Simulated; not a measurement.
## Pa: relaxation of cell and atoms

Theory: DFT, PBE, all-electron LAPW, scalar-relativistic.

Command: `dft run input.yaml --threads 1 --pin off --max-ram 2048MiB --backend cpu --events-out ev --progress --plain --runs-dir out` The run took about 31 s on 1 thread of a shared machine.

```yaml
crystal:
  lattice:
    - [-1.9625, 1.9625, 1.619]
    - [1.9625, -1.9625, 1.619]
    - [1.9625, 1.9625, -1.619]
  atoms:
    - { symbol: Pa, position: [0.0, 0.0, 0.0] }
kpoints:
  mp_grid: { grid: [13, 13, 13] }
scf:
  occupations: { method: fermi_dirac, width: 0.05 }
hamiltonian:
  xc: pbe
  pseudopotentials: { kind: all_electron, lapw: { basis_error: 0.001 } }
output:
  forces: true
  stress: true
relax:
  f_tol: 0.005
  max_steps: 80
  cell: {}
```

Where the f shell is localised, expect the real compound to differ from this run without U.

Spin–orbit coupling is left out, though it moves levels of the heavy atoms by tenths of an eV or more.

The cell comes from COD entry 2310022, which wasn't checked; take it as a given geometry.

Each frame lists the cell vectors (Å), then Cartesian positions (Å); symmetry keeps all forces zero. Free energies count from the first step, -739898.5556 eV.

The walk took 5 evaluations in all; steps that aren't listed are left out.

Step 1: E = 0.0 meV, P = -0.56 GPa

```
cell -1.9625 1.9625 1.6190 1.9625 -1.9625 1.6190 1.9625 1.9625 -1.6190
Pa    0.0000    0.0000    0.0000
```

Step 2: E = -0.5 meV, P = 0.57 GPa

```
cell -1.9731 1.9731 1.5836 1.9731 -1.9731 1.5836 1.9731 1.9731 -1.5836
Pa    0.0000    0.0000    0.0000
```

How does the relaxation end?

It converges, with a = 3.937 Å, b = 3.937 Å, c = 3.200 Å, α = 90.00°, β = 90.00°, γ = 90.00° (conventional cell, space group I4/mmm). The last solve (on a basis chosen afresh for the final cell, so its energy is not quite comparable) gives E = -2.3 meV, P = 0.01 GPa:
```
cell -1.9685 1.9685 1.6000 1.9685 -1.9685 1.6000 1.9685 1.9685 -1.6000
Pa    0.0000    0.0000    0.0000
```
